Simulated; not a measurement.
**ZrO2: a line through a two-coordinate scan**

An exercise on one series of results from a longer session: the logs are not shown, and one member is left open.

Computed with an electronic-structure code (DFT PBE, scalar-relativistic, plane waves, PAW, unless a step's input says otherwise).

## Starting point

It takes space group I4_1/amd (No. 141, tetragonal). Conventional cell: a = 4.030 Å, b = 4.030 Å, c = 10.764 Å, α = 90.00°, β = 90.00°, γ = 90.00°. Around Zr (site symmetry -4m2) lie 6 O at 2.08 to 2.17 Å. O (site symmetry 2mm) is surrounded by 3 Zr at 2.08 to 2.17 Å.

Structure file:

```cif
data_structure
_symmetry_space_group_name_H-M 'I4_1/amd:1'
_symmetry_Int_Tables_number 141
_cell_length_a 4.0304
_cell_length_b 4.0304
_cell_length_c 10.7641
_cell_angle_alpha 90.000
_cell_angle_beta 90.000
_cell_angle_gamma 90.000
_cell_volume 174.85
loop_
_atom_site_label
_atom_site_type_symbol
_atom_site_symmetry_multiplicity
_atom_site_Wyckoff_symbol
_atom_site_fract_x
_atom_site_fract_y
_atom_site_fract_z
_atom_site_occupancy
Zr1 Zr 4 a 0.00000 0.00000 0.00000 1
O1 O 8 e 0.50000 0.50000 0.29886 1
```

It goes back to an entry of the Materials Project, which need not be the stable form.

It is the result of an earlier relaxation at this level (volume 14.57 Å³/atom; gap on the mesh: 3.92 eV).

## What is varied

The energy is mapped over a normal mode and a strain (zone-centre modes of the cell shown) (x along [1 0 0], y along [0 1 0], z along [0 0 1] of the conventional cell).

- amplitude of mode 12 (426 cm⁻¹), largest displacement in the unstrained cell: 7 values from −0.135 to 0.135 Å
- strain +e along z and -e/2 along x and y: 7 values from −7.00 to 7.00 %

Nothing else is relaxed (the pattern is fixed in fractional coordinates). Energies count from the relaxed high-symmetry cell. Points are written as (first, second).

The modes come from a phonon run on the reference cell, made beforehand.

The patterns, per unit of each coordinate (Å):

| atom | x1 | y1 | z1 |
| --- | --- | --- | --- |
| Zr1 | -0.131 | 0.000 | 0.000 |
| Zr2 | -0.131 | 0.000 | 0.000 |
| O3 | 1.000 | 0.000 | 0.000 |
| O4 | -0.252 | 0.000 | 0.000 |
| O5 | 1.000 | 0.000 | 0.000 |
| O6 | -0.252 | 0.000 | 0.000 |

Set-up of the first run:

input.yaml

```yaml
crystal:
  lattice:
    - [-2.0857344858, 2.0857344858, 5.0053038004]
    - [2.0857344858, -2.0857344858, 5.0053038004]
    - [2.0857344858, 2.0857344858, -5.0053038004]
  atoms:
    - { symbol: Zr, position: [0.0, 0.0043955622, 0.0043955622] }
    - { symbol: Zr, position: [0.75, 0.2543955622, 0.5043955622] }
    - { symbol: O, position: [0.7988630786, 0.7653676838, -0.0334953948] }
    - { symbol: O, position: [0.2011369214, 0.2095697263, 0.0084328049] }
    - { symbol: O, position: [0.9511369214, 0.4176415266, 0.4665046052] }
    - { symbol: O, position: [0.5488630786, 0.0572958835, 0.5084328049] }
basis:
  ecutwfc: 520.0
kpoints:
  mp_grid: { grid: [8, 8, 8] }
hamiltonian:
  xc: pbe
  pseudopotentials: { kind: paw, paw: { folder: soft_1 } }
scf:
  occupations: { method: gaussian, width: 0.05 }
output:
  forces: true
  stress: true
  eigenvalues: true
```

Launch:

```sh
dft run input.yaml --threads 2 --pin off --max-ram 4096MiB --backend cpu --events-out ev --progress --plain --runs-dir out
```

Steps of the session up to this table: The run at (−0.135 Å, −7.00 %); Point (−0.135 Å, −4.67 %); Grid point (−0.135 Å, −2.33 %); The run at (−0.135 Å, 0.00 %); Grid point (−0.135 Å, 2.33 %); The run at (−0.135 Å, 4.67 %); Point (−0.135 Å, 7.00 %).

One of the session's tables, all rows but one given; the rest of the session is left out.

| strain +e along z and -e/2 along x and y (%) | slope (eV per %) | pressure (GPa) | band gap on the k-mesh (eV) | largest force on an atom (eV/Å) |
| --- | --- | --- | --- | --- |
| −7.00 | −0.15 | 7.28 | 3.79 | 1.85 |
| −4.67 | ? | ? | ? | ? |
| −2.33 | −0.03 | 3.24 | 3.99 | 1.49 |
| 0.00 | 0.01 | 2.69 | 4.13 | 1.70 |
| 2.33 | 0.05 | 2.97 | 4.23 | 1.99 |
| 4.67 | 0.08 | 4.01 | 4.33 | 2.33 |
| 7.00 | 0.10 | 5.72 | 4.45 | 2.68 |

**Question.** Estimate the row for strain +e along z and -e/2 along x and y (%) = −4.67.

Worked estimate for «slope (eV per %)». A straight line through the neighbours (−7.00, −0.15) and (−2.33, −0.03) gives −0.15 + (−0.03 − −0.15) × (−4.67 − −7.00) / (−2.33 − −7.00) = -0.09; a parabola fitted to 3 rows on both sides gives -0.08.

As computed: slope (eV per %): −0.08; pressure (GPa): 4.73; band gap on the k-mesh (eV): 3.87; largest force on an atom (eV/Å): 1.50. In «slope (eV per %)» the line misses by -0.01 and the parabola by 0.00.

Energies count from the relaxed high-symmetry cell. Slopes come from the forces (and the stress, where the cell changes), not from differences of energies.

What this shows: Of the points computed the energy is lowest at 0.00 %, 0.244 eV from the zero.

Time and hardware: 9 timed runs behind this (inputs of 6 atoms) needed 27 s to 13 min of wall time each (median 37 s), on 2 threads of Intel Xeon at 2.5 GHz (Skylake/Cascade Lake). For example: PBE single point (7 runs), 27 to 41 s each; PBE cell relaxation, 64 s. Each time covers all that its run computed. The hosts were shared, and the program was a development build.
